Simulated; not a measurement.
**Sensitivity of the gradients in MgAlPO₅ to the input**

This input was run with an electronic-structure code:

```yaml
crystal:
  lattice:
    - [7.1016234841, 0.0, 0.0]
    - [0.0, 10.29207918, 0.0]
    - [-0.0310918784, 0.0, 5.2490111535]
  atoms:
    - { symbol: Mg, position: [0.97953149, 0.85697808, 0.907858] }
    - { symbol: Mg, position: [0.02046851, 0.14302192, 0.092142] }
    - { symbol: Mg, position: [0.97953149, 0.64302192, 0.407858] }
    - { symbol: Mg, position: [0.02046851, 0.35697808, 0.592142] }
    - { symbol: Al, position: [0.64049189, 0.82964852, 0.32434569] }
    - { symbol: Al, position: [0.64049189, 0.67035148, 0.82434569] }
    - { symbol: Al, position: [0.35950811, 0.32964852, 0.17565431] }
    - { symbol: Al, position: [0.35950811, 0.17035148, 0.67565431] }
    - { symbol: P, position: [0.77930711, 0.09359558, 0.58713248] }
    - { symbol: P, position: [0.22069289, 0.90640442, 0.41286752] }
    - { symbol: P, position: [0.77930711, 0.40640442, 0.08713248] }
    - { symbol: P, position: [0.22069289, 0.59359558, 0.91286752] }
    - { symbol: O, position: [0.72900125, 0.78993327, 0.02775957] }
    - { symbol: O, position: [0.72900125, 0.71006673, 0.52775957] }
    - { symbol: O, position: [0.11645878, 0.96026988, 0.17966869] }
    - { symbol: O, position: [0.60414568, 0.33324966, 0.17116311] }
    - { symbol: O, position: [0.72249142, 0.98322248, 0.40911543] }
    - { symbol: O, position: [0.91029166, 0.18489738, 0.44029219] }
    - { symbol: O, position: [0.11645878, 0.53973012, 0.67966869] }
    - { symbol: O, position: [0.27099875, 0.28993327, 0.47224043] }
    - { symbol: O, position: [0.27099875, 0.21006673, 0.97224043] }
    - { symbol: O, position: [0.88354122, 0.46026988, 0.32033131] }
    - { symbol: O, position: [0.08970834, 0.68489738, 0.05970781] }
    - { symbol: O, position: [0.39585432, 0.83324966, 0.32883689] }
    - { symbol: O, position: [0.91029166, 0.31510262, 0.94029219] }
    - { symbol: O, position: [0.72249142, 0.51677752, 0.90911543] }
    - { symbol: O, position: [0.88354122, 0.03973012, 0.82033131] }
    - { symbol: O, position: [0.27750858, 0.01677752, 0.59088457] }
    - { symbol: O, position: [0.27750858, 0.48322248, 0.09088457] }
    - { symbol: O, position: [0.60414568, 0.16675034, 0.67116311] }
    - { symbol: O, position: [0.39585432, 0.66675034, 0.82883689] }
    - { symbol: O, position: [0.08970834, 0.81510262, 0.55970781] }
kpoints:
  mp_grid: { grid: [3, 2, 4] }
scf:
  occupations: { method: fermi_dirac, width: 0.02 }
hamiltonian:
  xc: pbe
  pseudopotentials: { kind: paw }
output:
  forces: true
  stress: true
  populations: true
  efg:
    quadrupole_moments_barn: { Mg: 0.1994, Al: 0.1466, O: -0.02558 }
    contact_densities: true
basis:
  xc_grid: 3
  ecutwfc: "29.4 Ry"
```

```sh
dft run input.yaml --threads 1 --pin off --max-ram 2560MiB --backend cpu --events-out ev --progress --plain --runs-dir out
```

It converged. Of its output the block on the nuclei alone is shown, without the SCF iterations, energies, forces and stress (one atom of each set):

```
--- PAW observables at the nuclei: V_zz in 10²¹ V/m², potentials from the cell's mean, atoms counted from 1 ---
  atom   1  Mg V_zz =    +0.678847   η = 0.2816   by run symmetry: allowed   C_q = +3.2730 MHz
            electrostatic potential = -1100.910375 V   contact ρ = 7796.027295 e/Å³
  atom   5  Al V_zz =    +1.605280   η = 0.3205   by run symmetry: allowed   C_q = +5.6904 MHz
            electrostatic potential = -1227.355412 V   contact ρ = 10079.716948 e/Å³
  atom   9  P  V_zz =    +1.618834   η = 0.0105   by run symmetry: allowed
            electrostatic potential = -1488.604271 V   contact ρ = 16006.528185 e/Å³
  atom  13  O  V_zz =    -3.998058   η = 0.5329   by run symmetry: allowed   C_q = +2.4729 MHz
            electrostatic potential = -620.768290 V   contact ρ = 2154.102698 e/Å³
  atom  15  O  V_zz =    +8.886588   η = 0.3878   by run symmetry: allowed   C_q = -5.4965 MHz
            electrostatic potential = -620.261876 V   contact ρ = 2154.951200 e/Å³
  atom  16  O  V_zz =   +10.304896   η = 0.0969   by run symmetry: allowed   C_q = -6.3738 MHz
            electrostatic potential = -620.112433 V   contact ρ = 2154.185992 e/Å³
  atom  17  O  V_zz =   +10.301889   η = 0.1271   by run symmetry: allowed   C_q = -6.3719 MHz
            electrostatic potential = -620.006300 V   contact ρ = 2153.946389 e/Å³
  atom  18  O  V_zz =    +8.836689   η = 0.5017   by run symmetry: allowed   C_q = -5.4657 MHz
            electrostatic potential = -620.230948 V   contact ρ = 2155.112370 e/Å³
```

Task: Can these gradients be trusted, and how do they compare with a run on standard settings?

Result: They agree with the standard run. Against the standard input the change is `basis.xc_grid`: not typed → 3; `basis.ecutwfc`: not typed → 29.4 Ry. A site carries the number of its first atom; V_zz in 10²¹ V/m².

| site | atom | V_zz standard | η standard | V_zz here | η here |
| --- | --- | --- | --- | --- | --- |
| Mg | 1 | 0.68 | 0.28 | 0.68 | 0.28 |
| Al | 5 | 1.61 | 0.32 | 1.61 | 0.32 |
| P | 9 | 1.62 | 0.01 | 1.62 | 0.01 |
| O13 | 13 | -4.01 | 0.53 | -4.00 | 0.53 |
| O15 | 15 | 8.90 | 0.39 | 8.89 | 0.39 |
| O16 | 16 | 10.33 | 0.10 | 10.30 | 0.10 |
| O17 | 17 | 10.32 | 0.13 | 10.30 | 0.13 |
| O18 | 18 | 8.85 | 0.50 | 8.84 | 0.50 |

No V_zz moves by more than 0.03. SCF iterations: 8 and 8. New warnings: cutoff below recommended. In the changed run the cutoff of 400 eV lies below the one recommended for these PAW files, yet the gradients stay close to the reference.

On the reference run: At this cell the PBE pressure is 7 GPa, so with PBE the cell would grow if it were relaxed. The entry's cell may itself be off. The largest force is 0.7 eV/Å, so the atoms aren't at the calculated equilibrium and relaxing them would move these values.

Of two timed runs behind this (inputs of 32 atoms), the shorter took 82 s of wall time and the longer 1.7 min, on one thread of Arm Neoverse V1. The hosts were shared, and the program was a development build.
